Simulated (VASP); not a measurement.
# YbO (Fm-3m) in VASP: single point with PBE

Aim: the single point of YbO with PBE.

Everything below comes from runs of VASP 6.6.1. Logs are shortened: lines on timing, memory, paths and dates and some standing lists are left out, and cuts for length are marked.

**1. The structure**

The structure is cubic, space group Fm-3m (No. 225). Conventional cell: a = 4.860 Å, b = 4.860 Å, c = 4.860 Å, α = 90.00°, β = 90.00°, γ = 90.00°. Around Yb (site symmetry m-3m) lie 6 O at 2.43 Å. O (site symmetry m-3m) has 6 Yb at 2.43 Å as nearest neighbours.

**2. Single point, PBE, collinear spin, ferromagnetic start**

The input, INCAR:

```
PREC = Accurate
ENCUT = 520
EDIFF = 1E-7
ISMEAR = -1
SIGMA = 0.05
LREAL = False
LASPH = True
NELM = 120
ALGO = Normal
ISIF = 2
LWAVE = False
LCHARG = False
ISPIN = 2
MAGMOM = 2.5 0
LORBIT = 11
LMAXMIX = 6
GGA = PE
```

The input, KPOINTS:

```
Automatic mesh
0
Gamma
  9 9 9
```

The input, POSCAR:

```
YbO
1.0
    0.0000000000      2.4300000000      2.4300000000
    2.4300000000      0.0000000000      2.4300000000
    2.4300000000      2.4300000000      0.0000000000
Yb O
1 1
Direct
    0.0000000000      0.0000000000      0.0000000000
    0.5000000000      0.5000000000      0.5000000000
```

Potentials or basis: VASP PAW PBE potentials, release 64 (Yb, O).

Launch:

```console
$ cat potpaw_PBE.64/Yb/POTCAR potpaw_PBE.64/O/POTCAR > POTCAR
$ mpirun -np 1 vasp_std > vasp.out
```

OUTCAR:

```text
PREC = Accurate
   ENCUT = 520
   EDIFF = 1E-7
   ISMEAR = -1
   LREAL = False
   LASPH = True
   NELM = 120
   ISIF = 2
   ISPIN = 2
   LORBIT = 11
   GGA = PE

 ion  position               nearest neighbor table
   1  0.000  0.000  0.000-   2 2.43   2 2.43   2 2.43   2 2.43   2 2.43   2 2.43
   2  0.500  0.500  0.500-   1 2.43   1 2.43   1 2.43   1 2.43   1 2.43   1 2.43

  LATTYP: Found a face centered cubic cell.
 ALAT       =     4.8600000000

  Lattice vectors:

 A1 = (   0.0000000000,   2.4300000000,   2.4300000000)
 A2 = (   2.4300000000,   0.0000000000,   2.4300000000)
 A3 = (   2.4300000000,   2.4300000000,   0.0000000000)

Analysis of symmetry for initial positions (statically):
=====================================================================
 Subroutine PRICEL returns:
 Original cell was already a primitive cell.

 Routine SETGRP: Setting up the symmetry group for a
 face centered cubic supercell.

 Subroutine GETGRP returns: Found 48 space group operations
 (whereof 48 operations were pure point group operations)
 out of a pool of 48 trial point group operations.

The static configuration has the point symmetry O_h .

Analysis of symmetry for dynamics (positions and initial velocities):
=====================================================================
 Subroutine PRICEL returns:
 Original cell was already a primitive cell.

 Routine SETGRP: Setting up the symmetry group for a
 face centered cubic supercell.

 Subroutine GETGRP returns: Found 48 space group operations
 (whereof 48 operations were pure point group operations)
 out of a pool of 48 trial point group operations.

The dynamic configuration has the point symmetry O_h .

Analysis of structural, dynamic, and magnetic symmetry:
=====================================================================
 Subroutine PRICEL returns:
 Original cell was already a primitive cell.

 Routine SETGRP: Setting up the symmetry group for a
 face centered cubic supercell.

 Subroutine GETGRP returns: Found 48 space group operations
 (whereof 48 operations were pure point group operations)
 out of a pool of 48 trial point group operations.

The overall configuration has the point symmetry O_h .

 Subroutine INISYM returns: Found 48 space group operations
 (whereof 48 operations are pure point group operations),
 and found     1 'primitive' translations

----------------------------------------------------------------------------------------

                                     Primitive cell

  volume of cell :      28.6978

  direct lattice vectors                    reciprocal lattice vectors
     0.000000000  2.430000000  2.430000000    -0.205761317  0.205761317  0.205761317
     2.430000000  0.000000000  2.430000000     0.205761317 -0.205761317  0.205761317
     2.430000000  2.430000000  0.000000000     0.205761317  0.205761317 -0.205761317

  length of vectors
     3.436538957  3.436538957  3.436538957     0.356389055  0.356389055  0.356389055

  position of ions in fractional coordinates (direct lattice)
     0.000000000  0.000000000  0.000000000
     0.500000000  0.500000000  0.500000000

  ion indices of the primitive-cell ions
   primitive index   ion index
                 1           1
                 2           2

----------------------------------------------------------------------------------------

 KPOINTS: Automatic mesh

Automatic generation of k-mesh.
 Grid dimensions read from file:
 generate k-points for:    9    9    9

 Generating k-lattice:

  Cartesian coordinates                     Fractional coordinates (reciprocal lattice)
    -0.022862369  0.022862369  0.022862369     0.111111111  0.000000000  0.000000000
     0.022862369 -0.022862369  0.022862369     0.000000000  0.111111111  0.000000000
     0.022862369  0.022862369 -0.022862369     0.000000000  0.000000000  0.111111111

  Length of vectors
     0.039598784  0.039598784  0.039598784

  Shift w.r.t. Gamma in fractional coordinates (k-lattice)
     0.000000000  0.000000000  0.000000000

 Subroutine IBZKPT returns following result:
 ===========================================

 Found     35 irreducible k-points:

 Following reciprocal coordinates:
            Coordinates               Weight
  0.000000  0.000000  0.000000      1.000000
  0.111111  0.000000  0.000000      8.000000
  0.222222  0.000000  0.000000      8.000000
  0.333333  0.000000  0.000000      8.000000
  0.444444  0.000000  0.000000      8.000000
  0.111111  0.111111  0.000000      6.000000
[... 16 lines left out ...]
 -0.333333  0.333333  0.000000     12.000000
  0.444444  0.444444  0.000000      6.000000
 [... further k-points ...]
   k-points           NKPTS =     35   k-points in BZ     NKDIM =     35   number of bands    NBANDS=     20
   number of dos      NEDOS =    301   number of ions     NIONS =      2
   total plane-waves  NPLWV =  21952
   dimension x,y,z NGX =    28 NGY =   28 NGZ =   28
   dimension x,y,z NGXF=    56 NGYF=   56 NGZF=   56
   ions per type =               1   1
   NGX,Y,Z   is equivalent  to a cutoff of  13.55, 13.55, 13.55 a.u.
   NGXF,Y,Z  is equivalent  to a cutoff of  27.09, 27.09, 27.09 a.u.
 SYSTEM =  unknown system
   PREC   = accura    normal or accurate (medium, high low for compatibility)
   ISTART =      0    job   : 0-new  1-cont  2-samecut
   ICHARG =      2    charge: 1-file 2-atom 10-const
   ISPIN  =      2    spin polarized calculation?
   LNONCOLLINEAR =      F non collinear calculations
   LSORBIT =      F    spin-orbit coupling
   LASPH  =      T    aspherical Exc in radial PAW
   ENCUT  =  520.0 eV  38.22 Ry    6.18 a.u.   6.39  6.39  6.39*2*pi/ulx,y,z
   NELM   =    120;   NELMIN=  2; NELMDL= -5     # of ELM steps
   EDIFF  = 0.1E-06   stopping-criterion for ELM
   LREAL  =      F    real-space projection
   EDIFFG = 0.1E-05   stopping-criterion for IOM
   NSW    =      0    number of steps for IOM
   IBRION =     -1    ionic relax: 0-MD 1-quasi-New 2-CG
   NFREE  =      0    steps in history (QN), initial steepest desc. (CG)
   ISIF   =      2    stress and relaxation
   ISYM   =      2    0-nonsym 1-usesym 2-fastsym
   POTIM  = 0.5000    time-step for ionic-motion
   TEBEG  =    0.0;   TEEND  =   0.0 temperature during run
   PSTRESS=    0.0 pullay stress
   NELECT =      30.0000    total number of electrons
   NUPDOWN=      -1.0000    fix difference up-down
   EMIN   =  10.00;   EMAX   =-10.00  energy-range for DOS
   EFERMI =   0.00;   METHOD = LEGACY
   ISMEAR =    -1;   SIGMA  =   0.05  broadening in eV -4-tet -1-fermi 0-gaus
   EFERMI_NEDOS =   21; number of points for ismear=-14 and -15
   IALGO  =     38    algorithm
   IMIX   =      4    mixing-type and parameters
     AMIX     =   0.40;   BMIX     =  1.00
     AMIX_MAG =   1.60;   BMIX_MAG =  1.00
  volume/ion in A,a.u.               =      14.35        96.83
  Fermi-wavevector in a.u.,A,eV,Ry     =   1.661495  3.139770 37.559765  2.760565
  Thomas-Fermi vector in A             =   2.748548
   LORBIT       =     11    0 simple, 1 ext, 2 COOP (PROOUT), +10 PAW based schemes
   GGA     = PE    functional components
   LHFCALC =     F    Hartree Fock is set to
   AEXX    =    0.0000 exact exchange contribution
   IVDW    =     0    specifies the selected vdW correction
   LEPSILON=     F    determine dielectric tensor
   LRPA    =     F    only Hartree local field effects (RPA)
 spin polarized calculation
  energy-cutoff  :      520.00
  volume of cell :       28.70
 maximum number of plane-waves:       785
 NGX is ok and might be reduce to    28
   NGX = 13   NGY = 13   NGZ = 13

 number of electron      29.9999996 magnetization       0.0002304

 number of electron      29.9999996 magnetization      -0.0000298

 Free energy of the ion-electron system (eV)
  ---------------------------------------------------
  ext. energy  EPLUGINS =         0.00000000
  ---------------------------------------------------
  free energy    TOTEN  =       -14.22442130 eV

  energy without entropy =      -14.21135429  energy(sigma->0) =      -14.21788779

 E-fermi :   4.6741     XC(G=0): -11.8193

 val. band max:        4.5966305035   @ k =   0.0000   0.0000   0.0000
 cond. band min:       4.7011374186   @ k =   0.3333   0.3333   0.0000
 fundamental gap:      0.1045069151
 Fermi energy:         4.6741329335

 spin component 1

 k-point     1 :       0.0000    0.0000    0.0000
  band No.  band energies     occupation
      1     -47.0038      1.00000
      2     -19.0953      1.00000
      3     -19.0953      1.00000
      4     -19.0953      1.00000
      5     -15.2038      1.00000
      6       0.1840      1.00000
[... 12 lines left out ...]
     19       7.1351      0.00000
     20       9.5460      0.00000

 k-point     2 :       0.1111    0.0000    0.0000
  band No.  band energies     occupation
      1     -46.9977      1.00000
      2     -19.2721      1.00000
      3     -19.1040      1.00000
      4     -19.1040      1.00000
      5     -15.0140      1.00000
      6      -0.2997      1.00000
[... 12 lines left out ...]
     19       7.4384      0.00000
     20       9.9440      0.00000
[... 465 lines left out ...]
      3     -19.6250      1.00000
      4     -19.2601      1.00000
      5     -14.3602      1.00000
      6      -1.4619      1.00000
[... 12 lines left out ...]
     19      11.0344      0.00000
     20      13.1608      0.00000

 k-point    24 :       0.4444    0.4444    0.0000
  band No.  band energies     occupation
      1     -46.9366      1.00000
      2     -19.8352      1.00000
      3     -19.3728      1.00000
      4     -19.3728      1.00000
      5     -14.8884      1.00000
      6      -0.6374      1.00000
[... 12 lines left out ...]
     19      11.8528      0.00000
     20      12.5530      0.00000

 [... further k-points ...]

 spin component 2

 k-point     1 :       0.0000    0.0000    0.0000
  band No.  band energies     occupation
      1     -47.0039      1.00000
      2     -19.0953      1.00000
      3     -19.0953      1.00000
      4     -19.0953      1.00000
      5     -15.2038      1.00000
      6       0.1840      1.00000
[... 12 lines left out ...]
     19       7.1351      0.00000
     20       9.5459      0.00000

 k-point     2 :       0.1111    0.0000    0.0000
  band No.  band energies     occupation
      1     -46.9977      1.00000
      2     -19.2721      1.00000
      3     -19.1041      1.00000
      4     -19.1041      1.00000
      5     -15.0140      1.00000
      6      -0.2997      1.00000
[... 12 lines left out ...]
     19       7.4384      0.00000
     20       9.9440      0.00000
[... 465 lines left out ...]
      3     -19.6251      1.00000
      4     -19.2602      1.00000
      5     -14.3602      1.00000
      6      -1.4619      1.00000
[... 12 lines left out ...]
     19      11.0344      0.00000
     20      13.2784      0.00000

 k-point    24 :       0.4444    0.4444    0.0000
  band No.  band energies     occupation
      1     -46.9366      1.00000
      2     -19.8352      1.00000
      3     -19.3728      1.00000
      4     -19.3728      1.00000
      5     -14.8884      1.00000
      6      -0.6374      1.00000
[... 12 lines left out ...]
     19      11.8528      0.00000
     20      12.5530      0.00000

 [... further k-points ...]

------------------------ aborting loop because EDIFF is reached ----------------------------------------

  FORCE on cell =-STRESS in cart. coord.  units (eV):
  Direction    XX          YY          ZZ          XY          YZ          ZX
  --------------------------------------------------------------------------------------
  -------------------------------------------------------------------------------------
  Total       -0.5489477     -0.5489477     -0.5489477     -0.0000000      0.0000000     -0.0000000
  in kB      -30.6473368    -30.6473368    -30.6473368     -0.0000000      0.0000000     -0.0000000
  external PRESSURE =     -30.6473368 kB  Pullay stress =       0.0000000 kB

 VOLUME and BASIS-vectors are now :
 -----------------------------------------------------------------------------
  energy-cutoff  :      520.00
  volume of cell :       28.70
      direct lattice vectors                 reciprocal lattice vectors
     0.000000000  2.430000000  2.430000000    -0.205761317  0.205761317  0.205761317
     2.430000000  0.000000000  2.430000000     0.205761317 -0.205761317  0.205761317
     2.430000000  2.430000000  0.000000000     0.205761317  0.205761317 -0.205761317

 POSITION                                       TOTAL-FORCE (eV/Angst)
 -----------------------------------------------------------------------------------
      0.00000      0.00000      0.00000         0.000000      0.000000     -0.000000
      2.43000      2.43000      2.43000         0.000000     -0.000000      0.000000
 -----------------------------------------------------------------------------------
    total drift:                               -0.000000      0.000000      0.000000

  FREE ENERGIE OF THE ION-ELECTRON SYSTEM (eV)
  ---------------------------------------------------
  free  energy   TOTEN  =       -14.2244212978 eV

  energy  without entropy=      -14.2113542884  energy(sigma->0) =      -14.21788779

 total charge

# of ion       s       p       d       f       tot
--------------------------------------------------
    1        2.108   6.075   0.466  13.622  22.271
    2        1.551   3.428   0.000   0.000   4.979
--------------------------------------------------
tot          3.659   9.502   0.466  13.622  27.249

 magnetization (x)

# of ion       s       p       d       f       tot
--------------------------------------------------
    1        0.000  -0.000   0.000  -0.000   0.000
    2        0.000   0.000   0.000   0.000   0.000
--------------------------------------------------
tot          0.000  -0.000   0.000  -0.000   0.000
```

It took 47 s on 1 thread of Intel Xeon 6975P-C (Granite Rapids), shared host; peak memory 0.21 GiB.

What came out:

| Property | Result |
| --- | --- |
| Free energy | -14.2244 eV |
| Pressure | -3.1 GPa |
| Band gap on the k mesh | none (metal or under the smearing width) |
| Net moment | 0.00 μB per cell |
| Valence electrons inside the program's atomic spheres | Yb 22.27; O 4.98 |

Caveat: spin-orbit coupling is left out, which moves the levels of the heavy elements; without U or exact exchange the f levels are misplaced, which can shift volumes. With open d or f shells a metallic result of PBE can be an artefact of self-interaction; +U or a hybrid may open a gap.
